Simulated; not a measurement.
**How far is PAW off for LuH2?**

```
CELL_PARAMETERS angstrom
0.00000 2.51650 2.51650
2.51650 0.00000 2.51650
2.51650 2.51650 0.00000
ATOMIC_POSITIONS crystal
Lu 0.00000 0.00000 0.00000
H 0.25000 0.25000 0.25000
H 0.75000 0.75000 0.75000
```

Atoms are numbered in the order listed.

The cell is COD entry 9009021, as deposited and not checked against the literature; nothing was relaxed.

Spin–orbit coupling is left out, though it moves levels of the heavy atoms by tenths of an eV or more.

Levels of theory: DFT, PBE, PAW with the program's default frozen-core files, scalar-relativistic; DFT, PBE, all-electron PAW with datasets made for the crystal, scalar-relativistic; DFT, PBE, all-electron LAPW, scalar-relativistic.

For PAW: a Γ-centred 9×9×9 k mesh, Fermi–Dirac smearing of 0.01 eV, cutoff 420 eV, no spin polarisation. The crystal-made all-electron datasets (AE datasets) take a cutoff of 360 eV at this cell. LAPW targets a basis error of 1 meV/atom. The runs share mesh, smearing and spin set-up. Plane-wave (PAW) pressures include the program's estimate of the Pulay term.

Stress and pressure are positive in compression.

Levels count from the Fermi level.

```
                      quantity     PAW  AE datasets    LAPW
                pressure (GPa)   -0.69        -0.70   -0.70
highest filled level at U (eV)  -1.387       -1.387  -1.387
  lowest empty level at U (eV)   3.675        3.674   3.674
highest filled level at X (eV)  -2.300       -2.300  -2.300
  lowest empty level at X (eV)   5.944        5.943   5.943
highest filled level at Γ (eV)  -0.621       -0.622  -0.622
  lowest empty level at Γ (eV)   1.421        1.421   1.421
```

Timing: 3 timed runs behind this (inputs of 3 atoms) took 11 to 18 s of wall time each, on one thread (processor not recorded). The program was a development build.
